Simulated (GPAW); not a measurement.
# Si (Fd-3m) in GPAW: further runs, part 2 of 2

GPAW 26.7.0. The steps go on from the part before.

## (3) Optical spectrum, BLYP (volume scaled by 0.92)

File run.py:

```python
import spglib
from ase import Atoms
from ase.dft.bandgap import bandgap
from ase.io import read, write
from gpaw import GPAW, PW, setup_paths
from gpaw.response.df import DielectricFunction

setup_paths.insert(0, '.')

atoms = read('Si.cif')
cell, positions, numbers = spglib.find_primitive(
    (atoms.cell[:], atoms.get_scaled_positions(), atoms.numbers), symprec=1e-4)
atoms = Atoms(numbers, cell=cell, scaled_positions=positions, pbc=True)

calc = GPAW(mode=PW(450),
            xc='BLYP',
            kpts={'size': (7, 7, 7), 'gamma': True},
            occupations={'name': 'fermi-dirac', 'width': 0.001},
            nbands=11,
            convergence={'density': 1e-06},
            maxiter=150,
            txt='gpaw.txt')
atoms.calc = calc
energy = atoms.get_potential_energy()
calc.write('gs.gpw')
write('result.traj', atoms)
print(f'Energy: {energy:.6f} eV')
print('Fermi level:', round(calc.get_fermi_level(), 4), 'eV')
print(f'Gap: {bandgap(calc)[0]:.4f} eV, direct: {bandgap(calc, direct=True)[0]:.4f} eV')

dense = calc.fixed_density(kpts={'size': (22, 22, 22), 'gamma': True},
                           nbands=42, convergence={'bands': 36},
                           update_fermi_level=True, txt='dense.txt')
dense.write('dense.gpw', mode='all')

df = DielectricFunction('dense.gpw', frequencies={'type': 'nonlinear', 'domega0': 0.05, 'omega2': 10},
                        eta=0.1, ecut=50, nbands=36, intraband=False, txt='df.txt')
for direction in ['x']:
    df.get_dielectric_function(xc='ALDA', direction=direction, filename=f'df_{direction}.csv')
    e0, e = df.get_macroscopic_dielectric_constant(xc='ALDA', direction=direction)
    print(f'{direction}: static eps {e0:.4f} without, {e:.4f} with local fields')
```

Si.cif is that of step 2.

Potentials or basis: PAW data sets generated in the run's folder for this functional, pw.

The run is started by

```
> gpaw-setup -f BLYP Si
> OMP_NUM_THREADS=1 python run.py
```

gpaw.txt:

```text
__  _  _
 | _ |_)|_||  |
 |__||  | ||/\| - 26.7.0

Input parameters:
  mode=PW(ecut=450.00000000000006),
  convergence={'density': 1e-06},
  kpts=MonkhorstPack(size=(7, 7, 7), gamma=True),
  maxiter=150,
  nbands=11,
  occupations=Occupations(name='fermi-dirac', width=0.001),
  xc=XC(name='BLYP')

Diagonalizing LCAO Hamiltonian
Converting LCAO to pw mode

           Si

       Si

Atoms  # Å, Bohr magnetons
|   | symbol |        x |        y |        z |    initial magnetic moments |
|---|--------|----------|----------|----------|-----------------------------|
| 0 |     Si | 0.000000 | 0.000000 | 0.000000 | ( 0.0000,  0.0000,  0.0000) |
| 1 |     Si | 1.323621 | 1.323621 | 1.323621 | ( 0.0000,  0.0000,  0.0000) |

Unit cell  # Å
| periodic |        x |        y |        z |  lengths |    angles |
|----------|----------|----------|----------|----------|-----------|
|      yes | 0.000000 | 2.647242 | 2.647242 | 3.743766 | 60.000000 |
|      yes | 2.647242 | 0.000000 | 2.647242 | 3.743766 | 60.000000 |
|      yes | 2.647242 | 2.647242 | 0.000000 | 3.743766 | 60.000000 |

Number of symmetries: 24
Symmetry operations  # r_c * U_cc + t_c -> r_c
|    | kind |            matrix            |
|----|------|------------------------------|
|  0 |  E   |  1, 0, 0,  0, 1, 0,  0, 0, 1 |
|  1 |  σ   |  1, 0, 0,  0, 0, 1,  0, 1, 0 |
|  2 |  σ   |  1, 0,-1,  0, 1,-1,  0, 0,-1 |
|  3 |  C3  |  1, 0,-1,  0, 0,-1,  0, 1,-1 |
|  4 |  C3  |  1,-1, 0,  0,-1, 1,  0,-1, 0 |
|  5 |  σ   |  1,-1, 0,  0,-1, 0,  0,-1, 1 |
|  6 |  σ   |  0, 1, 0,  1, 0, 0,  0, 0, 1 |
|  7 |  C3  |  0, 1, 0,  0, 0, 1,  1, 0, 0 |
|  8 |  C2  |  0, 1,-1,  1, 0,-1,  0, 0,-1 |
|  9 |  S4  |  0, 1,-1,  0, 0,-1,  1, 0,-1 |
| 10 |  C3  |  0, 0, 1,  1, 0, 0,  0, 1, 0 |
| 11 |  σ   |  0, 0, 1,  0, 1, 0,  1, 0, 0 |
| 12 |  S4  |  0, 0,-1,  1, 0,-1,  0, 1,-1 |
| 13 |  C3  |  0, 0,-1,  0, 1,-1,  1, 0,-1 |
| 14 |  S4  |  0,-1, 1,  1,-1, 0,  0,-1, 0 |
| 15 |  C2  |  0,-1, 1,  0,-1, 0,  1,-1, 0 |
| 16 |  C3  |  0,-1, 0,  1,-1, 0,  0,-1, 1 |
| 17 |  S4  |  0,-1, 0,  0,-1, 1,  1,-1, 0 |
| 18 |  S4  | -1, 1, 0, -1, 0, 1, -1, 0, 0 |
| 19 |  C3  | -1, 1, 0, -1, 0, 0, -1, 0, 1 |
| 20 |  C3  | -1, 0, 1, -1, 1, 0, -1, 0, 0 |
| 21 |  S4  | -1, 0, 1, -1, 0, 0, -1, 1, 0 |
| 22 |  σ   | -1, 0, 0, -1, 1, 0, -1, 0, 1 |
| 23 |  C2  | -1, 0, 0, -1, 0, 1, -1, 1, 0 |

BZ-sampling:
  Number of BZ points: 343
  Number of IBZ points: 20

  Monkhorst-Pack size: [7, 7, 7]
  Monkhorst-Pack shift: [0, 0, 0]

K-points  # in reciprocal-cell coordinates
|     |                                coordinates |     weight |
|-----|--------------------------------------------|------------|
|   0 | (  0.00000000,   0.00000000,   0.00000000) | 0.00291545 |
|   1 | (  0.14285714,   0.14285714,   0.00000000) | 0.01749271 |
|   2 | (  0.14285714,   0.14285714,   0.14285714) | 0.02332362 |
|   3 | (  0.28571429,   0.14285714,   0.14285714) | 0.03498542 |
|   4 | (  0.28571429,   0.28571429,   0.00000000) | 0.01749271 |
|   5 | (  0.28571429,   0.28571429,   0.14285714) | 0.06997085 |
|   6 | (  0.28571429,   0.28571429,   0.28571429) | 0.02332362 |
|   7 | (  0.42857143,  -0.28571429,  -0.28571429) | 0.03498542 |
|   8 | (  0.42857143,   0.28571429,  -0.42857143) | 0.13994169 |
|   9 | (  0.42857143,   0.28571429,  -0.28571429) | 0.06997085 |
| ... |                                            |            |
|  19 | (  0.42857143,   0.42857143,   0.42857143) | 0.02332362 |

Plane wave coefficients: 821
Cutoff: 450.00000000000006 eV

Spin-components: 1 (collinear spins)
Bands:           11
Projectors:      10
Spin-degeneracy: 2
Datatype:        complex128

Density:
  Valence electrons: 8.0
  Components: 1
  Grid points: [20 20 20]
  Charge: 0.0  # |e|

Potential:
  Grid points: [20 20 20]

species:
  Si:
    name:    Silicon
    Z:       14.0
    valence: 4
    core:    10
    charge:  0.0  # [|e|]
    compensation charges:
      type: gauss
      rc: 0.33  # [Å]
      lmax: 2
    cutoffs:
      filter: 1.86  # [Å]
      core: 2.06  # [Å]
    projectors
    | kind |    occ | energy [eV] | rcut [Å] |
    |------|--------|-------------|----------|
    |   3s |  2.000 |     -10.683 |    1.058 |
    |   3p |  2.000 |      -3.928 |    1.058 |
    |    s |        |      16.528 |    1.058 |
    |    p |        |      23.284 |    1.058 |
    |    d |        |       0.000 |    1.058 |

    Using partial waves for Si as LCAO basis

Reference energy: -15781.547753  # eV

eigensolver:
  PPCG
  Converge bands: occupied
  niter=2

density mixing:
  MSR1-Mixer
  Pratt-step length: 0.05
  Maximum mixing coefficient: 0.75
  Old densities: 10
  SVD Regularization: 0.005
  Good broyden scale: 1.0
  Trust region scale: 1.0
  Backstep threshold: 4.0
  History deletion threshold: 6.0
  Fourier metric: weight=20.0, sigma=0.015

occupation numbers:
  Fermi-Dirac:
    width: 0.0010  # eV

poisson solver:
  ecut: 3600.0000000000005  # eV

xc functional:
  name: BLYP with 2 nearest neighbor stencil

convergence criteria:
- Maximum integral of absolute [dens]ity change: 1e-06 electrons / valence electron
- Maximum [total energy] change in last 3 cyles: 0.0005 eV / valence electron
- Maximum integral of absolute [eigenst]ate change: 4e-08 eV^2 / valence electron
maximum number of iterations: 150

SCF iterations
|iter     | |      energy | eigst |  dens |
|---------|-|-------------|-------|-------|
|iter:   1| |   -9.191469 | +0.02 |       |
|iter:   2| |   -9.179363 | -2.41 | -0.76 |
|iter:   3| |   -9.073441 | -2.01 | -0.79 |
|iter:   4| |   -9.078195 | -3.04 | -1.41 |
|iter:   5| |   -9.078717 | -4.84 | -2.15 |
|iter:   6| |   -9.078724c| -6.44 | -3.19 |
|iter:   7| |   -9.078726c| -7.52c| -3.68 |
|iter:   8| |   -9.078726c| -8.56c| -5.24 |
|iter:   9| |   -9.078726c| -9.51c| -5.90 |
|iter:  10| |   -9.078726c| -9.90c| -6.26c|

Converged in 10 steps
Energy contributions relative to reference atoms: (reference = -15781.547753)

Energy contributions:
  Kinetic:          25.754484
  Coulomb:         -21.642323
  Zero:             -0.021610
  External:          0.000000
  Xc:              -13.169276
  Entropy:          -0.000000
  Spinorbit:         0.000000
  ----------------------------
  Free energy:      -9.078726
  Extrapolated:     -9.078726

dipole moment: (-14.422909, -14.422909, -14.422909)  # |e|*Ang

Fermi level: 6.511
Eigenvalues  # (at kpt = [0.000, 0.000, 0.000])
| band index |      eig [eV] | occ [0-2] |
|------------|---------------|-----------|
|          0 |        -5.951 |     2.000 |
|          1 |         6.454 |     2.000 |
|          2 |         6.454 |     2.000 |
|          3 |         6.454 |     2.000 |
|          4 |         9.190 |     0.000 |
|          5 |         9.190 |     0.000 |
|          6 |         9.190 |     0.000 |
|          7 |        10.718 |     0.000 |
|          8 |        14.373 |     0.000 |
|          9 |        14.373 |     0.000 |
|         10 |        15.097 |     0.000 |

Gap: 0.663 eV
Transition (v -> c):
  (s=0, k=0, n=3, [0.00, 0.00, 0.00]) -> (s=0, k=16, n=4, [0.43, 0.43, 0.00])
Direct/indirect transitions are different
Direct gap: 2.735 eV
Transition at: (s=0, k=0, n=3, [0.00, 0.00, 0.00])
# Writing to gs.gpw (mode='')
```

What came out:

- Free energy: -9.0787 eV
- Band gap on the k mesh: 0.66 eV, indirect (least direct gap 2.74 eV)

Dielectric function (mean over the directions given):
| energy (eV) | real part | imaginary part |
| --- | --- | --- |
| 0.25 | 12.06 | 0.03 |
| 1.15 | 12.97 | 0.18 |
| 2.18 | 16.74 | 0.69 |
| 3.17 | 27.52 | 15.67 |
| 4.16 | -3.10 | 40.61 |
| 5.16 | -12.88 | 14.34 |
| 6.15 | -8.42 | 6.75 |
| 7.12 | -4.84 | 4.02 |
| 8.16 | -3.50 | 2.50 |
| 9.18 | -2.46 | 1.72 |
| 10.06 | -1.94 | 0.96 |
| 11.09 | -1.45 | 0.68 |
| 12.08 | -0.99 | 0.59 |
| 13.00 | -0.69 | 0.38 |
| 14.10 | -0.42 | 0.33 |
| 15.13 | -0.21 | 0.31 |
| 16.21 | -0.05 | 0.29 |
| 17.36 | 0.03 | 0.23 |
| 18.58 | 0.11 | 0.16 |
| 19.87 | 0.23 | 0.09 |

Caveat: the long-wavelength limit can be off by a per cent or two; these spectra lack excitons.
